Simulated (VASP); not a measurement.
Runs of VASP 6.6.1 on InF3. Symmetry: R-3c, No. 167, trigonal system. Conventional cell: a = 5.204 Å, b = 5.204 Å, c = 14.723 Å, α = 90.00°, β = 90.00°, γ = 120.00°. In (site symmetry -3) is surrounded by 6 F at 2.08 Å. F (site symmetry 2) is surrounded by 2 In at 2.08 Å. The cell comes from a database or a generator and needn't be the stable form of this composition.

| task | level | potentials or basis | cell | cutoff (eV) | smearing | other keys | gap on the mesh (eV) | pressure (GPa) | largest force (eV/Å) |
| --- | --- | --- | --- | --- | --- | --- | --- | --- | --- |
| single point | RPBE | VASP PAW PBE potentials, release 64 (In_d_GW, F_GW) | as given | 550 | gaussian 0.05 eV | - | 4.45 | - | 0.24 |
| single point | optB86b-vdW | VASP PAW PBE potentials, release 64 (In_d, F_s) | as given | 600 | gaussian 0.05 eV | ENCUT = 600; LASPH = no | 4.22 | (b) | 0.16 |
| electron localisation function | PBE+D2 | VASP PAW PBE potentials, release 64 (In_d, F) | as given | 520 | gaussian 0.1 eV | - | 4.26 | 0.9 | (a) |
| density of states | revPBE+D4 | VASP PAW PBE potentials, release 54 (In_d, F) | atoms moved at random, drawn with an rms of 0.05 Å | 520 | tetrahedron | - | 4.37 | 5.4 | 1.89 |

Alike in all rows: no spin polarisation; k mesh 6 × 6 × 6.

Fill in the values left out.

(a) 0.20; (b) 2.6.

Caveats: spin-orbit coupling is left out, which moves the levels of the heavy elements; the PAW data sets were made with another functional, which shifts forces and pressure a little (some runs); the cutoff is under 1.25 times the usual one of these potentials, so pressure, stress and relaxed cells hold a basis-set (Pulay) error (some runs).

A k mesh can miss the band edges, and the runs leave out spin-orbit coupling on In.

Run times: 4 timed runs behind this (inputs of 8 atoms) needed 4.1 to 15 min of wall time each, on one MPI rank of Intel Xeon Platinum 8259CL (Skylake/Cascade Lake). Of these: RPBE single point, 6.1 min; optB86b-vdW single point, 7.8 min. This isn't a like-for-like benchmark. The hosts were shared with other jobs.
